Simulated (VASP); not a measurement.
# TbRh under changes of volume

One of the cells (20.347 Å³/atom); the others are scaled copies at fixed shape and fractional positions:

```
Tb Rh
1.0
     3.43963    0.00000    0.00000
     0.00000    3.43963    0.00000
     0.00000    0.00000    3.43963
Tb Rh
1 1
Cartesian
  1.7198 1.7198 1.7198
  0.0000 0.0000 0.0000
```

```yaml
Program: VASP 6.6.1
Functional: PBE
Potentials_or_basis: VASP PAW PBE potentials, release 64 (Tb, Rh_pv)
Cutoff: 520 eV
k_mesh: 8 × 8 × 8
Occupations: fermi-dirac, width 0.05 eV
Spin: collinear spin, ferromagnetic start
Starting_moments: "[6.0, 0.6] μB"
```

```csv
volume (Å³/atom),energy over the lowest point (meV/atom),pressure (GPa),moment (μB per cell)
18.751,44.03,9.4,6.00
19.150,23.73,6.6,5.99
19.549,35.43,3.8,6.01
20.347,0.00,-0.4,5.96
20.746,?,?,?
21.145,44.04,-4.5,6.00
```

What does the run at 20.746 Å³/atom give?

Energy over the lowest point 29.17 meV/atom; pressure -2.2 GPa; moment 5.95 μB per cell.

The energies don't lie on one smooth curve, so no fit is given. The run at 19.549 Å³/atom lies farthest off, from a change of basis, grid or state.

Energies are extrapolated to zero smearing.

Caveats: the magnetic or orbital state may not be the lowest; without U or exact exchange the f levels are misplaced, which can close gaps and shift moments and volumes.

Timing: 6 timed runs behind this (PBE equation of state; inputs of 2 atoms) took 4 to 6.7 min of wall time each (median 5.7 min), on one MPI rank of Intel Xeon Platinum 8488C (Sapphire Rapids). Launch command: `mpirun -np 1 vasp_std > vasp.out`. The hosts were shared, so the times are rough.
